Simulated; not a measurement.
## AlHO$_{2}$ (Cmc2_1), one atom moved along a line

Level of theory: DFT PBE+D3(BJ), scalar-relativistic, plane waves, PAW. Cutoff 420 eV, Γ-centred 8×8×6 k-points, Gaussian smearing of 0.05 eV. No spin polarisation. Energies are free energies at this smearing, counted from the undisturbed cell; pressure is positive in compression.

The starting cell (as given, not relaxed at this level; it stands at 6.0 GPa, and it needn't be the usual structure):

```
CELL_PARAMETERS angstrom
1.43800 -6.12000 0.00000
1.43800 6.12000 0.00000
0.00000 0.00000 3.70900
ATOMIC_POSITIONS crystal
Al 0.31660 0.68340 0.25000
Al 0.68340 0.31660 0.75000
H 0.97980 0.02020 0.11960
H 0.02020 0.97980 0.61960
O 0.70990 0.29010 0.26870
O 0.29010 0.70990 0.76870
O 0.91820 0.08180 0.26560
O 0.08180 0.91820 0.76560
```

Atom 1 (Al) is moved by x along the Cartesian unit vector (0.000, 0.179, -0.984); the cell and all other atoms stay fixed.

**Question.** Over the sampled range (-0.1000 to 0.1000), is the undisturbed cell the lowest point?

**Answer.** No: the energy is lower at x (Å) = -0.0667, -24.6 in ΔE (meV/cell).

**Question.** Which end lies higher in energy, -0.1000 or +0.1000?

**Answer.** +0.1000: 197.1 against -9.3.

**Question.** Does the gap on the k-mesh survive along the scan?

**Answer.** It is 5.53 eV at the start and stays between 5.42 and 5.64 eV.

The scan:

| x (Å) | ΔE (meV/cell) |
| --- | --- |
| -0.1000 | -9.3 |
| -0.0667 | -24.6 |
| -0.0333 | -21.7 |
| 0.0000 | 0.0 |
| 0.0167 | 18.4 |
| 0.0333 | 42.1 |
| 0.0500 | 71.5 |
| 0.0667 | 106.9 |
| 0.0833 | 148.5 |
| 0.1000 | 197.1 |

Timing: 10 of the runs behind this (PBE+D3(BJ) single point; inputs of 8 atoms) needed 14 to 24 s of wall time each (median 16 s), on 2 threads (processor not recorded). Launch command: `dft run input.yaml --threads 2 --pin off --max-ram 2560MiB --backend cpu --events-out ev --progress --plain --runs-dir out`. The program was a development build.
